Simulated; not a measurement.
Method: DFT PBE, scalar-relativistic, plane waves, PAW.

Structure of C:

```xyz
10
Lattice="1.2597 0.7273 10.3668 -1.2597 0.7273 10.3668 0.0000 -1.4546 10.3668" Properties=species:S:1:pos:R:3 pbc="T T T"
C     0.0000    0.0000    0.7721
C     0.0000    0.0000   30.3284
C     0.0000    0.0000    3.3801
C     0.0000    0.0000   27.7204
C     0.0000    0.0000    4.9253
C     0.0000    0.0000   26.1752
C     0.0000    0.0000   11.6583
C     0.0000    0.0000   19.4422
C     0.0000    0.0000   13.2276
C     0.0000    0.0000   17.8728
```

Cutoff 420 eV; k points 12×12×12 on the computed 10-atom cell (Γ-centred); Gaussian smearing, width 0.02 eV; no spin polarisation.

Levels along Γ–T–H2 | H0–L–Γ–S0 | S2–F–Γ, in eV from a zero inside the gap, sorted by energy at each point. Points in fractions of the primitive reciprocal vectors: Γ (0.000 0.000 0.000), T (0.500 0.500 0.500), H2 (0.830 0.170 0.500), H0 (0.500 -0.170 0.170), L (0.500 0.000 0.000), S0 (0.335 -0.335 0.000), S2 (0.665 0.000 0.335), F (0.500 0.000 0.500).
```
point k (1/Å, with 2π) band 17  band 18  band 19  band 20  band 21  band 22  band 23
    Γ             0.000    -3.53    -2.42    -2.24    -2.24     3.10     3.10     3.25
    -             0.151    -3.11    -2.90    -2.37    -2.37     3.25     3.25     3.53
    T             0.303    -2.71    -2.71    -2.66    -2.66     3.59     3.59     3.69
    -             1.126    -6.40    -5.98    -4.78    -4.49     4.11     4.23     4.51
   H2             1.949    -7.79    -7.62    -7.18    -6.73     3.30     3.37     4.85
   H0             1.949    -7.79    -7.62    -7.18    -6.73     3.30     3.37     4.85
    -             2.373    -7.43    -7.09    -6.75    -6.28     3.53     4.22     5.20
    L             2.797    -6.68    -6.63    -5.79    -5.17     2.59     2.60     3.99
    -             3.518    -5.51    -5.27    -4.23    -3.94     2.63     3.10     4.19
    Γ             4.240    -3.53    -2.42    -2.24    -2.24     3.10     3.10     3.25
    -             5.076    -6.42    -6.04    -5.47    -4.39     3.64     4.57     5.23
   S0             5.911    -7.92    -7.49    -7.24    -6.72     3.26     3.44     4.80
   S2             5.911    -7.92    -7.49    -7.24    -6.72     3.26     3.44     4.80
    -             6.322    -7.91    -7.31    -6.28    -6.23     3.37     4.22     4.47
    F             6.734    -6.41    -6.32    -5.64    -5.63     2.38     3.22     3.27
    -             7.461    -5.86    -4.76    -4.35    -4.12     2.59     3.38     3.73
    Γ             8.188    -3.53    -2.42    -2.24    -2.24     3.10     3.10     3.25
```

Cost: 1 run of about 7.4 core-minutes, on AMD EPYC 7R43 (Zen 3) (shared hosts).